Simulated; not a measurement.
Molecular dynamics on a 2×2×2 supercell (16 atoms) of LaAs (Fm-3m), relaxed with r2SCAN. Forces come from PBEsol: a Nosé-Hoover thermostat at fixed volume, 100 K, steps of 1 fs. Classical nuclei, no spin polarisation; a few dozen steps show the first response, not equilibrium.

```yaml
crystal:
  lattice:
    - [0.0, 6.204057017, 6.204057017]
    - [6.204057017, 0.0, 6.204057017]
    - [6.204057017, 6.204057017, 0.0]
  atoms:
    - { symbol: La, position: [0.25, 0.25, 0.25] }
    - { symbol: As, position: [0.0, 0.0, 0.0] }
    - { symbol: La, position: [0.25, 0.25, 0.75] }
    - { symbol: As, position: [0.0, 0.0, 0.5] }
    - { symbol: La, position: [0.25, 0.75, 0.25] }
    - { symbol: As, position: [0.0, 0.5, 0.0] }
    - { symbol: La, position: [0.25, 0.75, 0.75] }
    - { symbol: As, position: [0.0, 0.5, 0.5] }
    - { symbol: La, position: [0.75, 0.25, 0.25] }
    - { symbol: As, position: [0.5, 0.0, 0.0] }
    - { symbol: La, position: [0.75, 0.25, 0.75] }
    - { symbol: As, position: [0.5, 0.0, 0.5] }
    - { symbol: La, position: [0.75, 0.75, 0.25] }
    - { symbol: As, position: [0.5, 0.5, 0.0] }
    - { symbol: La, position: [0.75, 0.75, 0.75] }
    - { symbol: As, position: [0.5, 0.5, 0.5] }
kpoints:
  mp_grid: { grid: [2, 2, 2] }
hamiltonian:
  xc: pbesol
scf:
  occupations: { method: fermi_dirac, width: 0.02 }
md:
  ensemble: nvt_nose_hoover
  temperature: 100
  timestep: 1.0
  n_steps: 40
  initial_velocities: maxwell_boltzmann
  seed: 5830
```

Command: `dft run input.yaml --threads 4 --pin off --max-ram 3686MiB --backend cpu --events-out ev --progress --plain --runs-dir out`.

Question: What wall time did it need on 4 threads of Arm Neoverse V1 (shared host), load about 1.1 per core, and what peak of host memory did it reach?

Answer: About 4.2 min, with a peak of 1.9 GiB.

```csv
step,t (fs),T (K),free energy F from step 0 (meV/atom),kinetic energy (meV/atom),largest force (eV/Å)
0,0,100,0.0,12.1,0.00
1,1,100,0.0,12.1,0.01
2,2,100,0.0,12.1,0.03
3,3,100,0.0,12.1,0.04
4,4,99,0.1,12.0,0.05
5,5,99,0.1,12.0,0.07
6,6,99,0.2,11.9,0.08
7,7,98,0.2,11.9,0.09
8,8,97,0.3,11.8,0.10
9,9,97,0.4,11.7,0.12
10,10,96,0.5,11.6,0.13
11,11,95,0.6,11.5,0.14
12,12,94,0.7,11.4,0.16
13,13,93,0.8,11.3,0.17
14,14,92,1.0,11.2,0.18
15,15,91,1.1,11.0,0.19
16,16,90,1.2,10.9,0.21
17,17,89,1.4,10.7,0.22
18,18,87,1.5,10.6,0.23
19,19,86,1.7,10.4,0.24
20,20,85,1.9,10.3,0.25
21,21,83,2.1,10.1,0.26
22,22,82,2.2,9.9,0.28
23,23,80,2.4,9.7,0.29
24,24,79,2.6,9.5,0.30
25,25,77,2.8,9.3,0.31
26,26,75,3.0,9.1,0.32
27,27,74,3.2,8.9,0.33
28,28,72,3.4,8.7,0.34
29,29,70,3.6,8.5,0.35
30,30,69,3.9,8.3,0.36
31,31,67,4.1,8.1,0.37
32,32,65,4.3,7.9,0.38
33,33,63,4.5,7.7,0.39
34,34,62,4.7,7.5,0.40
35,35,60,5.0,7.2,0.41
36,36,58,5.2,7.0,0.41
37,37,56,5.4,6.8,0.42
38,38,54,5.6,6.6,0.43
39,39,53,5.8,6.4,0.44
40,40,51,6.1,6.2,0.44
```

The temperature goes from 100 K to 51 K in 40 fs. The thermostat hasn't had time to restore it. The atoms start on their lattice sites with kinetic energy alone, so much of it first passes into potential energy. By the last step the atoms have moved 0.05 Å in the root mean square, the drift of the whole cell taken out, 0.10 Å at most.

Positions (Å) and forces (eV/Å) at step 40:
```
La   3.085   3.136   3.084     0.181  -0.184   0.128
As  -0.041  -0.067   0.009     0.161   0.240  -0.079
La   6.184   6.205   3.163     0.114  -0.105  -0.225
As   3.050   3.088   0.018     0.202  -0.013  -0.126
La   6.190   3.101   6.242     0.011  -0.053  -0.192
As   3.101   0.001   3.089     0.051   0.013   0.024
La   9.343   6.204   6.156    -0.129   0.019   0.126
As   6.226   3.124   3.077     0.052  -0.087   0.118
La   3.080   6.256   6.206     0.085  -0.252  -0.066
As   0.092   3.060   3.107    -0.376   0.234  -0.033
La   6.181   9.316   6.246     0.132  -0.101  -0.132
As   3.097   6.203   3.103     0.010   0.116   0.069
La   6.219   6.184   9.276    -0.044   0.082   0.199
As   3.113   3.050   6.199    -0.056   0.198   0.049
La   9.316   9.320   9.263    -0.101  -0.089   0.136
As   6.244   6.190   6.210    -0.292  -0.020   0.004
```
